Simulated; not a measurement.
ScAl: generalised stacking fault

Theory: DFT PBEsol, scalar-relativistic, plane waves, PAW. Cutoff 420 eV, Γ-centred 14×11×5 k-points, Gaussian smearing of 0.15 eV. No spin polarisation. Energies are free energies at this smearing, counted from the undisturbed cell; pressure is positive in compression.

Reference structure (relaxed at this level; it needn't be the usual structure):

```
Sc Al
1.0
    -3.29071    0.00000    0.00000
     0.00000    0.00000   -4.33681
     0.00000  -11.01727    0.00000
Sc Al
4 4
Cartesian
  0.0000 -6.4700 -3.2526
  -1.6454 -0.9614 -3.2526
  0.0000 -10.0559 -1.0842
  -1.6454 -4.5473 -1.0842
  0.0000 -3.5212 -3.2526
  -1.6454 -9.0298 -3.2526
  0.0000 -1.9875 -1.0842
  -1.6454 -7.4961 -1.0842
```

The cut lies on the cell's a–b face, a (0 -1 0) plane (indices in the standard cell, whose axes needn't be the Cartesian ones shown) of area 14.27 Å², between layers 1.92 Å apart. Vector c is tilted by f times 1·a + 0·b (length 3.291 Å) with the atoms' Cartesian places fixed: one unrelaxed fault a cell. The cell is metallic on the mesh throughout.

```tsv
f	γ (mJ/m²)	shear traction, the slope of γ along the slip (GPa)
0.0000	0	0.0
0.1000	45	2.6
0.2000	?	?
0.3000	281	3.2
0.4000	361	1.5
0.5000	385	0.0
```

By symmetry 0.6000 repeats 0.4000, 0.8000 repeats 0.2000, 0.7000 repeats 0.3000, 0.9000 repeats 0.1000 in energy, with the opposite slope along the path.

(1) Give the withheld values.

## Answers

(1) γ (mJ/m²) at f = 0.2000: 159; shear traction, the slope of γ along the slip (GPa) at f = 0.2000: 3.9.

Cost: 6 runs of about 3.6 core-minutes in all, on Intel Xeon 6975P-C (Granite Rapids) (shared hosts).